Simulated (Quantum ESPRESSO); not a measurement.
BiO in Quantum ESPRESSO: the effect of functional

The system is BiO.

```
CELL_PARAMETERS angstrom
1.99990 1.15464 3.12233
-1.99990 1.15464 3.12233
0.00000 -2.30928 3.12233
ATOMIC_POSITIONS crystal
Bi 0.00727 0.00727 0.00727
O 0.26773 0.26773 0.26773
```

The cell comes from a database or a generator and needn't be the stable form of this composition.

Alike in all runs:

```yaml
Program: Quantum ESPRESSO 7.5
Task: phonons
Cutoff: 1143 eV
Density_cutoff: 4572 eV
k_mesh: 7 × 7 × 7
Occupations: cold, width 0.2 eV
Spin: no spin polarisation
```

Each run relaxes the cell or the atoms first.

Problem. One run gave: relaxed volume 20.10 Å³/atom; highest phonon frequency 183 cm⁻¹. Which functional did it use?
A. LDA
B. PBEsol
C. WC
D. PW91
E. vdW-DF-cx

Solution. A.

```tsv
functional	potentials or basis	relaxed volume (Å³/atom)	highest phonon frequency (cm⁻¹)
LDA	PseudoDojo 0.4.1 SR LDA standard	20.10	183
PBEsol	PseudoDojo 0.4.1 SR PBEsol standard	20.72	180
RPBE	PseudoDojo 0.4.1 SR PBE standard	22.32	132
WC	PseudoDojo 0.4.1 SR PBE standard	20.75	183
PW91	PseudoDojo 0.4.1 SR PBE standard	21.71	174
vdW-DF-cx	PseudoDojo 0.4.1 SR PBE standard	20.52	172
```

Caveats: the mesh is thin for the phonons of a metal; an odd number of electrons without spin polarisation forces a metal; a magnetic or distorted state may lie lower; the potentials were made for another functional, which shifts forces and pressure (some runs).

Runs at the PBE level aren't shown here.

Wall-clock times: PW91 phonon run, 7.8 min; LDA phonon run, 8 min; WC phonon run, 8.1 min; PBEsol phonon run, 8.2 min; RPBE phonon run, 8.8 min; vdW-DF-cx phonon run, 11 min. They ran on 4 MPI ranks of Arm Neoverse V1. The times give a sense of scale, and aren't a controlled comparison. The hosts were shared with other jobs, which can slow a run.
